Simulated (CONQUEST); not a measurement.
# ZnO (zincite) (P1) in CONQUEST: convergence with scf tolerance

Aim: find how far scf tolerance must go before the results for ZnO (zincite) settle, at LDA. This setting moves, with any that are tied to it; all else stays.

Everything below comes from runs of CONQUEST 1.3. Logs are shortened: lines on timing, memory, paths and dates and some standing lists are left out, and cuts for length are marked.

### 1 The cell of the first run

The typed cell holds 8 atoms: a = 3.249 Å, b = 5.206 Å, c = 5.628 Å, α = 90.00°, β = 90.00°, γ = 90.00°.

The cell isn't the ideal one: atoms moved at random.

### 2 With scf tolerance 0.01

The input, Conquest_input:

```
IO.Title ZnO
IO.Coordinates coords.dat
IO.FractionalAtomicCoords T
IO.Iprint 2
IO.Iprint_init 1
General.NumberOfSpecies 2
General.PseudopotentialType hamann
AtomMove.TypeOfRun static
AtomMove.FullStress T
Grid.GridCutoff 150
DM.SolutionMethod diagon
Diag.MPMesh T
Diag.GammaCentred T
Diag.MPMeshX 6
Diag.MPMeshY 4
Diag.MPMeshZ 4
Diag.kT 0.00183747
minE.SCTolerance 0.01
SC.MaxIters 100
IO.AtomChargeOutput T
%block ChemicalSpeciesLabel
1 65.390 Zn
2 16.000 O
%endblock
```

The input, coords.dat:

```
    6.1403022146     0.0000000000     0.0000000000
    0.0000000000     9.8373642945     0.0000000000
    0.0000000000     0.0000000000    10.6353154086
8
  0.0065345000   0.9923550000   0.3347805000 1 T T T
  0.5065345000   0.9923550000   0.8347805000 1 T T T
  0.4919195000   0.5141600000   0.1596675000 1 T T T
  0.9919195000   0.5141600000   0.6596675000 1 T T T
  0.0106960000   0.8878760000   0.6658460000 2 T T T
  0.5106960000   0.8878760000   0.1658460000 2 T T T
  0.4948200000   0.3848630000   0.8403050000 2 T T T
  0.9948200000   0.3848630000   0.3403050000 2 T T T
```

Potentials or basis: PseudoDojo NC LDA, DZP, grid cutoff 150 Ha.

Run with:

```bash
> OMP_NUM_THREADS=1 Conquest
```

The log of the run:

```text
Simulation cell dimensions:     6.1403 a0 x     9.8374 a0 x    10.6353 a0

      Atomic coordinates (a0)
         Atom         X         Y         Z  Species
            1    0.0401    9.7622    3.5605        1
            2    3.1103    9.7622    8.8782        1
            3    3.0205    5.0580    1.6981        1
            4    6.0907    5.0580    7.0158        1
            5    0.0657    8.7344    7.0815        2
            6    3.1358    8.7344    1.7638        2
            7    3.0383    3.7860    8.9369        2
            8    6.1085    3.7860    3.6193        2

         Monkhorst-Pack mesh:   6 x   4 x   4 gamma-centred
        This calculation includes non-local pseudopotentials,
         with a maximum core radius of      6.17873674

    Job title: ZnO
    Job to be run: static calculation

[... 5 lines left out ...]
      Using Fermi-Dirac smearing

    Integration grid size:     36 x   60 x   60

    Integration grid spacing:  0.171 a0 x 0.164 a0 x 0.177 a0

    Number of species:  2
    --------------------------------------------------------
    |   #  mass (au)  Charge (e)  SF Rad (a0)  NSF  Label  |
    --------------------------------------------------------
    |   1     65.390      20.000        6.381   19  Zn     |
    |   2     16.000       6.000        5.140   13  O      |
    --------------------------------------------------------
          SCF tolerance:                 0.01000000
          SCF iterations:               100

    LibXC version:  6. 2. 2
    Using the LDA functional Slater exchange
    Using the LDA functional Perdew & Wang

           radial cut-off to be used is taken to be max PAO cut-off radius for this species:    6.178737

           greatest ang. mom. for making density from PAOs:  2

           radial cut-off to be used is taken to be max PAO cut-off radius for this species:    4.856058

           greatest ang. mom. for making density from PAOs:  2
    Minimum blocs/proc is     2025. Maximum blocs/proc is     2025
    set_atom_dens: In set_atomic_density, electrons :     104.000000000000
 matrix_size & matrix_size_padH =          128         128

    Screened ion int: energy:    -774.181192046739 Ha

    new_SC_potl: Starting.  Tolerance:  0.10000E-01

    PulayMixSC: Starting Pulay mixing, A_up =  0.500 A_dn =  0.500
    PulayMixSC: Spin non-polarised calculation.
          Harris-Foulkes Energy            :      -901.926477265467156 Ha
          (TS=0 as O(N) or entropic contribution is negligible)
          DFT Total Energy                 :      -901.390648221002948 Ha
          Total number of electrons        :       104.000000000001450
    PulayMixSC: Pulay iteration     1 residual:              0.32646E-02
    PulayMixSC: reached SCF residual of  0.32646E-02 after      1 iterations
      | Number of electrons      =       104.000000
      |* band energy as 2Tr[K.H] =      -141.661864372431808 Ha
      |  screened ion-ion energy =      -774.181192046738943 Ha
      |  Ha correction           =        -0.621735321296486 Ha
      |  XC correction           =        13.916579153703694 Ha
      |* Harris-Foulkes energy   =      -901.926477265467156 Ha
      |* DFT total energy        =      -901.390648221002948 Ha
      |  estimated accuracy      =        -0.535829044464208 Ha

    force: Forces on atoms (Ha/a0)
    force:  Atom   X              Y              Z
    force:     1   0.0071585902   0.0078711410  -0.0066410094
    force:     2   0.0071585902   0.0078711410  -0.0066410094
    force:     3  -0.0006318037  -0.0098203009   0.0300283356
    force:     4  -0.0006318037  -0.0098203009   0.0300283356
    force:     5  -0.0047739422  -0.0125586822   0.0020666936
    force:     6  -0.0047739422  -0.0125586822   0.0020666936
    force:     7   0.0053269376   0.0136857503  -0.0007010314
    force:     8   0.0053269376   0.0136857503  -0.0007010314

    force: Maximum force :        0.03002834(Ha/a0) on atom         3 in z direction
    force: Force Residual:        0.01972810 Ha/a0
    force: Total stress:        -15.85357236    -0.23936660    -0.49965874 GPa
                            -0.23936660   -18.26753022    -0.75053183
                            -0.49965874    -0.75053183   -19.36142937
    force: Average pressure:     17.82751065 GPa

    force: Finished force
    get_E_and_F: Change in energy during last step of electronic optimisation: -0.90193E+03

    BIBLIOGRAPHY: Please consider citing the following references in the conquest.bib file

    CONQUEST:         Bowler2002pt, Miyazaki2004, Nakata2020
    Basis:            Bowler2019
    DM:               Bowler:2006xr
    Pseudopotentials: Hamann2013, Bowler2019
    XC references from LibXC:
      P. A. M. Dirac.,  Math. Proc. Cambridge Philos. Soc. 26, 376 (1930)
```

Run time: 27 s. Hardware: 1 thread of Intel Xeon Platinum 8488C (Sapphire Rapids), shared host; peak memory 0.94 GiB.

What came out:

```
Free energy            : -24542.6697 eV
Band gap on the k mesh : 1.41 eV
Mulliken charges       : Zn +1.33, +1.30; O -1.32, -1.30 e
```

### 3 With scf tolerance 0.001

Conquest_input, as its differences from that of step 2:

```diff
@@ -17,3 +17,3 @@
 Diag.kT 0.00183747
-minE.SCTolerance 0.01
+minE.SCTolerance 0.001
 SC.MaxIters 100
```

coords.dat is that of step 2.

Potentials or basis: PseudoDojo NC LDA, DZP, grid cutoff 150 Ha.

Run with:

```bash
> OMP_NUM_THREADS=1 Conquest
```

Wall time 39 s (1 thread of Intel Xeon Platinum 8488C (Sapphire Rapids), shared host); peak memory 0.94 GiB.

Results:

| Item | Value |
| --- | --- |
| Free energy | -24537.7213 eV |
| Pressure | -3.0 GPa |
| Band gap on the k mesh | 0.82 eV |
| Mulliken charges | Zn +0.86, +0.81; O -0.86, -0.81 e |

### 4 With scf tolerance 0.0001

Conquest_input, as its differences from that of step 3:

```diff
@@ -17,3 +17,3 @@
 Diag.kT 0.00183747
-minE.SCTolerance 0.001
+minE.SCTolerance 0.0001
 SC.MaxIters 100
```

coords.dat is that of step 3.

Run with:

```bash
> OMP_NUM_THREADS=1 Conquest
```

Run time: 50 s. Hardware: 1 thread of Intel Xeon Platinum 8488C (Sapphire Rapids), shared host; peak memory 0.94 GiB.

The run converged. Its results:

* Free energy: -24537.6640 eV
* Pressure: -2.7 GPa
* Largest force: 1.082 eV/Å
* Band gap on the k mesh: 0.79 eV
* Mulliken charges: Zn +0.86, +0.81; O -0.87, -0.80 e

### 5 With scf tolerance 1e-05

Conquest_input, as its differences from that of step 4:

```diff
@@ -17,3 +17,3 @@
 Diag.kT 0.00183747
-minE.SCTolerance 0.0001
+minE.SCTolerance 1e-05
 SC.MaxIters 100
```

coords.dat is that of step 4.

Run with:

```bash
> OMP_NUM_THREADS=1 Conquest
```

Wall time 56 s (1 thread of Intel Xeon Platinum 8488C (Sapphire Rapids), shared host); peak memory 0.94 GiB.

Results (log left out):

| Quantity | Value |
| --- | --- |
| Free energy | -24537.6635 eV |
| Pressure | -2.5 GPa |
| Largest force | 1.045 eV/Å |
| Band gap on the k mesh | 0.79 eV |
| Mulliken charges | Zn +0.86, +0.81; O -0.88, -0.80 e |

### 6 With scf tolerance 1e-06

Conquest_input, as its differences from that of step 5:

```diff
@@ -17,3 +17,3 @@
 Diag.kT 0.00183747
-minE.SCTolerance 1e-05
+minE.SCTolerance 1e-06
 SC.MaxIters 100
```

coords.dat is that of step 5.

Potentials or basis: PseudoDojo NC LDA, DZP, grid cutoff 150 Ha.

Run with:

```bash
> OMP_NUM_THREADS=1 Conquest
```

Run time: 67 s. Hardware: 1 thread of Intel Xeon Platinum 8488C (Sapphire Rapids), shared host; peak memory 0.94 GiB.

The run converged. Its results:

```
Free energy            : -24537.6635 eV
Pressure               : -2.6 GPa
Largest force          : 1.044 eV/Å
Band gap on the k mesh : 0.79 eV
Mulliken charges       : Zn +0.86, +0.81; O -0.88, -0.80 e
```

### 7 With scf tolerance 1e-07

Conquest_input, as its differences from that of step 6:

```diff
@@ -17,3 +17,3 @@
 Diag.kT 0.00183747
-minE.SCTolerance 1e-06
+minE.SCTolerance 1e-07
 SC.MaxIters 100
```

coords.dat is that of step 6.

Run with:

```bash
> OMP_NUM_THREADS=1 Conquest
```

Run time: 80 s. Hardware: 1 thread of Intel Xeon Platinum 8488C (Sapphire Rapids), shared host; peak memory 0.94 GiB.

The run converged. Its results:

| Item | Value |
| --- | --- |
| Free energy | -24537.6635 eV |
| Pressure | -2.6 GPa |
| Largest force | 1.046 eV/Å |
| Band gap on the k mesh | 0.79 eV |
| Mulliken charges | Zn +0.86, +0.81; O -0.88, -0.80 e |

### 8 With scf tolerance 1e-08

Conquest_input, as its differences from that of step 7:

```diff
@@ -17,3 +17,3 @@
 Diag.kT 0.00183747
-minE.SCTolerance 1e-07
+minE.SCTolerance 1e-08
 SC.MaxIters 100
```

coords.dat is that of step 7.

Run with:

```bash
> OMP_NUM_THREADS=1 Conquest
```

It took 90 s on 1 thread of Intel Xeon Platinum 8488C (Sapphire Rapids), shared host; peak memory 0.94 GiB.

Results (log left out):

| Item | Value |
| --- | --- |
| Free energy | -24537.6635 eV |
| Pressure | -2.6 GPa |
| Largest force | 1.046 eV/Å |
| Band gap on the k mesh | 0.79 eV |
| Mulliken charges | Zn +0.86, +0.81; O -0.88, -0.80 e |

### 9 With scf tolerance 1e-09

Conquest_input, as its differences from that of step 8:

```diff
@@ -17,3 +17,3 @@
 Diag.kT 0.00183747
-minE.SCTolerance 1e-08
+minE.SCTolerance 1e-09
 SC.MaxIters 100
```

coords.dat is that of step 8.

Potentials or basis: PseudoDojo NC LDA, DZP, grid cutoff 150 Ha.

Run with:

```bash
> OMP_NUM_THREADS=1 Conquest
```

It took 1.7 min on 1 thread of Intel Xeon Platinum 8488C (Sapphire Rapids), shared host; peak memory 0.94 GiB.

The run converged. Its results:

```
Free energy            : -24537.6635 eV
Pressure               : -2.6 GPa
Largest force          : 1.046 eV/Å
Band gap on the k mesh : 0.79 eV
Mulliken charges       : Zn +0.86, +0.81; O -0.88, -0.80 e
```

### 10 The series at a glance

```
scf tolerance  energy less the tightest run, at zero smearing (meV/atom)  pressure (GPa)  gap on the mesh (eV)  SCF cycles  CPU time (s)  peak memory (GiB)
         0.01                                                    -625.78               -                 1.410           1            27               0.94
        0.001                                                      -7.22           -2.97                 0.818           3            39               0.94
       0.0001                                                      -0.06           -2.70                 0.785           5            50               0.94
        1e-05                                                       0.00           -2.50                 0.792           6            56               0.94
        1e-06                                                       0.00           -2.64                 0.790           8            67               0.94
        1e-07                                                       0.00           -2.63                 0.790          10            80               0.94
        1e-08                                                       0.00           -2.63                 0.790          12            90               0.94
        1e-09                                                       0.00           -2.63                 0.790          14           100               0.94
```

Against the tightest run, the energy stays within 1 meV/atom from 0.0001 on; the pressure stays within 0.1 GPa from 1e-06 on; the gap on the mesh stays within 0.01 eV from 0.0001 on. The tightest run that finished is the yardstick and may itself not be fully converged.

Caveats: the basis of atomic orbitals isn't converged, which shifts pressures, moduli and gaps.
